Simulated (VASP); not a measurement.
# Change of the density on joining parts in VASP: time against k mesh

VASP 6.6.1. In each row only this setting changes. Both runs of a row used the same kind of processor and as many cores (2 or 4) on a shared host; rows can differ in both.

| Material | Functional | Atoms | k mesh, loosest | Irreducible k points | Time (s) | k mesh, tightest | Irreducible k points | Time (s) | Ratio |
|---|---|---|---|---|---|---|---|---|---|
| MgO (Fm-3m) | PBE | 2 | 4 × 4 × 4 | 8 | 8.0 | 12 × 12 × 12 | 72 | 21 | 2.6 |
| GaAs (F-43m) | PBE | 2 | 3 × 3 × 3 | 4 | 8.7 | 12 × 12 × 12 | 72 | 23 | 2.6 |
| AlN (P6_3mc) | PBEsol | 4 | 4 × 4 × 2 | 8 | 7.4 | 14 × 14 × 8 | 120 | 24 | 3.2 |
| BaTiO₃ (Pm-3m) | PBE | 5 | 3 × 3 × 3 | 4 | 15 | 10 × 10 × 10 | 56 | 43 | 2.9 |
| InSe (C2/m) | PBEsol | 4 | 3 × 3 × 2 | 8 | 13 | 10 × 10 × 8 | 227 | 104 | 8.2 |
| MoS₂ (R3m) | PBEsol | 3 | 4 × 4 × 4 | 13 | 21 | 14 × 14 × 14 | 288 | 169 | 8.1 |

The tightest run takes 2.6 to 8.2 times as long as the loosest, 3.0 times in the median. These times include fixed costs, such as the start and steps that the setting doesn't touch.
